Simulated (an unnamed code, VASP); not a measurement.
## BeTe: VASP beside the unnamed code

File INCAR:

```
PREC = Accurate ; ENCUT = 520
EDIFF = 1E-6 ; ISMEAR = 0
SIGMA = 0.05 ; LREAL = F
LASPH = T ; NELM = 100
ALGO = Fast ; ISIF = 2
LWAVE = F ; LCHARG = F
GGA = PE ; NBANDS = 26
```

The input KPOINTS:

```
regular mesh
0
Gamma
  8 8 2
```

POSCAR

```
BeTe
1.0
   -3.9966375506      0.0000000000      0.0000000000
   -1.9983187753     -3.4611896486      0.0000000000
    0.0000000000      0.0000000000     17.6735420000
Be Te
4 4
Direct
    0.6666666667      0.6666666667      0.6756639110
    0.6666666667      0.6666666667      0.3029728568
    0.3333333333      0.3333333333      0.4893183839
    0.3333333333      0.3333333333      0.1166273297
    0.6666666667      0.6666666667      0.0697185701
    0.6666666667      0.6666666667      0.4424096244
    0.3333333333      0.3333333333      0.6287551515
    0.3333333333      0.3333333333      0.2560640972
```

Input for the unnamed code:

```yaml
crystal:
  lattice:
    - [-3.9966375506, 0.0, 0.0]
    - [-1.9983187753, -3.4611896486, 0.0]
    - [0.0, 0.0, 17.673542]
  atoms:
    - { symbol: Be, position: [0.6666666667, 0.6666666667, 0.675663911] }
    - { symbol: Be, position: [0.6666666667, 0.6666666667, 0.3029728568] }
    - { symbol: Be, position: [0.3333333333, 0.3333333333, 0.4893183839] }
    - { symbol: Be, position: [0.3333333333, 0.3333333333, 0.1166273297] }
    - { symbol: Te, position: [0.6666666667, 0.6666666667, 0.0697185701] }
    - { symbol: Te, position: [0.6666666667, 0.6666666667, 0.4424096244] }
    - { symbol: Te, position: [0.3333333333, 0.3333333333, 0.6287551515] }
    - { symbol: Te, position: [0.3333333333, 0.3333333333, 0.2560640972] }
basis:
  ecutwfc: 420
kpoints:
  mp_grid: { grid: [8, 8, 2] }
hamiltonian:
  xc: pbe
scf:
  occupations: { method: gaussian, width: 0.05 }
output:
  forces: true
  stress: true
  eigenvalues: true
```

Alike in both runs: task single point; functional PBE; k mesh 8 × 8 × 2; occupations gaussian, width 0.05 eV; no spin polarisation.

```csv
,VASP,unnamed code
version,VASP 6.6.1,unnamed code
potentials or method,"VASP PAW PBE potentials, release 64 (Be, Te)","scalar-relativistic, plane waves, PAW"
plane-wave cutoff (eV),520,420
valence electrons in the cell,32,72
```

|  | VASP | unnamed code | unnamed code less VASP |
| --- | --- | --- | --- |
| gap on the k mesh at the Fermi level (eV) | none | none | - |
| rms of the force components (eV/Å) | 0.382 | 0.385 | +0.0028 |

Atom by atom the forces differ by 0.005 eV/Å (rms over components). A gap of «none» marks a metal or a gap that the smearing closes. The two sets of potentials don't hold the same shells in valence.

Spin-orbit coupling is left out, which matters for the levels of Te.

Cost of the runs:

|  | VASP | unnamed code |
| --- | --- | --- |
| wall time | not given | 21 s |
| run on | 1 core | 2 threads |
| processor | Intel Xeon Platinum 8488C (Sapphire Rapids) | not recorded |
| launch command | `mpirun -np 1 vasp_std > vasp.out` | `dft run input.yaml --threads 2 --pin off --max-ram 2560MiB --backend cpu --events-out ev --progress --plain --runs-dir out` |

Each time is that of a single run on a shared host, so it is rough. A run may also have computed things that aren't shown. The unnamed code was a development build. These times show the scale of the cost.
